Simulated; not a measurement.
BaH$_{2}$: where the heat goes in a short trajectory

Level of theory: DFT PBE, scalar-relativistic, plane waves, PAW. Settings: plane waves to 420 eV, k-mesh 2×2×2 (shifted by 0.5, 0.5, 0.5 steps), Fermi–Dirac smearing 0.069 eV. The mesh is coarse. No spin polarisation.

18 atoms start on the lattice sites below (V = 319.5 Å³, 1.02 times the source cell's; static pressure -1.10 GPa, largest force component 0.00 eV/Å) with velocities drawn for 800 K; constant energy, fixed cell, 56 steps of 0.5 fs.

```
CELL_PARAMETERS angstrom
-2.24579 3.88982 -6.09540
4.49158 0.00000 -6.09540
-2.24579 -3.88982 -6.09540
ATOMIC_POSITIONS crystal
Ba 0.41667 0.75000 0.08333
Ba 0.08333 0.41667 0.75000
Ba 0.75000 0.08333 0.41667
Ba 0.91667 0.58333 0.25000
Ba 0.58333 0.25000 0.91667
Ba 0.25000 0.91667 0.58333
H 0.75000 0.41667 0.08333
H 0.41667 0.08333 0.75000
H 0.08333 0.75000 0.41667
H 0.58333 0.91667 0.25000
H 0.25000 0.58333 0.91667
H 0.91667 0.25000 0.58333
H 0.50000 0.50000 0.50000
H 0.16667 0.16667 0.16667
H 0.83333 0.83333 0.83333
H 0.66667 0.66667 0.66667
H 0.33333 0.33333 0.33333
H 0.00000 0.00000 0.00000
```

| t (fs) | T (K) | kinetic energy (meV/atom) | potential energy over the first frame (meV/atom) | P with the kinetic part (GPa) |
| --- | --- | --- | --- | --- |
| 0.0 | 800 | 97.7 | 0.0 | -0.48 |
| 2.0 | 763 | 93.1 | 4.5 | -0.44 |
| 4.0 | 665 | 81.2 | 16.5 | -0.35 |
| 6.0 | 543 | 66.3 | 31.5 | -0.22 |
| 8.0 | 443 | 54.1 | 43.7 | -0.10 |
| 10.0 | 399 | 48.7 | 49.1 | 0.01 |
| 12.0 | 413 | 50.5 | 47.3 | 0.08 |
| 14.0 | 467 | 57.0 | 40.7 | 0.13 |
| 16.0 | 532 | 65.0 | 32.7 | 0.16 |
| 18.0 | 582 | 71.1 | 26.6 | 0.19 |
| 20.0 | 600 | 73.3 | 24.4 | 0.21 |
| 22.0 | 583 | 71.2 | 26.5 | 0.23 |
| 24.0 | 545 | 66.5 | 31.2 | 0.23 |
| 26.0 | 506 | 61.7 | 36.0 | 0.22 |
| 28.0 | 484 | 59.1 | 38.6 | 0.20 |

T counts 3N − 3 degrees of freedom. Means over every step of the second half, not only the rows shown: T = 545 K, kinetic energy 66.5 meV/atom, potential energy 31.2 meV/atom, P = 0.20 GPa.

**Question.** Does the potential energy follow equipartition for harmonic vibrations?

**Answer.** In a harmonic crystal each vibration holds as much potential as kinetic energy on average, here 66.5 meV/atom. The run has 31.2, a ratio of 0.47. The deficit can mean that slow modes haven't yet taken up their share, or that the atoms found a lower arrangement than the start. At constant energy a start from the lattice sites hands about half of the kinetic energy to the potential, so T should settle near 400 K. So short a run gives a rough mean.

**Question.** Split the rise of pressure into the kinetic part and the rest. Can a thermal Grüneisen parameter be estimated?

**Answer.** The program counts the kinetic part as N k_B T/V = 0.42 GPa. The pressure lies 1.30 GPa over the static one in all, so the forces add 0.88 GPa. The potential energy lies far under its harmonic share, so slow or unstable modes may dominate and no γ is drawn.

Cost: 1 run of about 3.3 core-minutes (earlier runs that led there not counted), on Intel Xeon 6975P-C (Granite Rapids) (shared hosts).